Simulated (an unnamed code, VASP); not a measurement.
# One calculation of Al2Ru, two programs

The input INCAR:

```
SYSTEM = Al2Ru
PREC = Accurate
ENCUT = 520
EDIFF = 1E-7
ISMEAR = -1
SIGMA = 0.05
LREAL = .False.
LASPH = .True.
NELM = 80
ALGO = Fast
ISIF = 2
LWAVE = .False.
LCHARG = .False.
GGA = PS
NBANDS = 17
```

File KPOINTS:

```
Automatic mesh
0
Gamma
  12 12 12
  0 0 0
```

The input POSCAR:

```
Al2Ru
1.0
   -1.5285673427      1.5285673427      4.1356221097
    1.5285673427     -1.5285673427      4.1356221097
    1.5285673427      1.5285673427     -4.1356221097
Ru Al
1 2
Direct
    0.0000000000      0.0000000000      0.0000000000
    0.3407978100      0.3407978100      0.0000000000
    0.6592021900      0.6592021900      0.0000000000
```

File input.yaml:

```yaml
crystal:
  lattice:
    - [-1.5285673427, 1.5285673427, 4.1356221097]
    - [1.5285673427, -1.5285673427, 4.1356221097]
    - [1.5285673427, 1.5285673427, -4.1356221097]
  atoms:
    - { symbol: Ru, position: [0.0, 0.0, 0.0] }
    - { symbol: Al, position: [0.34079781, 0.34079781, 0.0] }
    - { symbol: Al, position: [0.65920219, 0.65920219, 0.0] }
kpoints:
  mp_grid: { grid: [12, 12, 12] }
scf:
  occupations: { method: fermi_dirac, width: 0.05 }
hamiltonian:
  xc: pbesol
  pseudopotentials: { kind: all_electron, lapw: { basis_error: 0.001 } }
output:
  forces: true
  stress: true
  eigenvalues: true
```

Change from the starting cell: volume scaled by 0.94.

Alike in both runs: task single point; functional PBEsol; k mesh 12 × 12 × 12; occupations fermi-dirac, width 0.05 eV; no spin polarisation.

|  | VASP | unnamed code |
| --- | --- | --- |
| version | VASP 6.6.1 | unnamed code |
| potentials or method | VASP PAW PBE potentials, release 64 (Ru_pv, Al) | all-electron LAPW, scalar-relativistic |
| plane-wave cutoff (eV) | 520 | see its input |

The unnamed code gave:

- gap on the k mesh at the Fermi level (eV): none
- pressure (GPa): 12.3
- largest component of the traceless stress (GPa): 0.13
- rms of the force components (eV/Å): 0.082

Estimate VASP's values.

gap on the k mesh at the Fermi level (eV): none; pressure (GPa): 12.5; largest component of the traceless stress (GPa): 0.09; rms of the force components (eV/Å): 0.081.

Atom by atom the forces differ by 0.000 eV/Å (rms over components). A gap of «none» marks a metal or a gap that the smearing closes. The unnamed code ran all-electron here, so the differences hold the error of VASP's frozen core and of both bases.

Caveats: the PAW data sets were made with another functional, which shifts forces and pressure a little (VASP).

How long it took:

|  | VASP | unnamed code |
| --- | --- | --- |
| wall time | not given | 21 s |
| run on | 1 core | 2 threads |
| processor | Intel Xeon Platinum 8488C (Sapphire Rapids) | Arm Neoverse V2 |
| launch command | `mpirun -np 1 vasp_std > vasp.out` | `dft run input.yaml --threads 2 --pin off --max-ram 8192MiB --backend cpu --events-out ev --progress --plain --runs-dir out` |

Each run was timed once on a shared host, so it is rough. A run may also have computed things that aren't shown. The unnamed code was a development build.
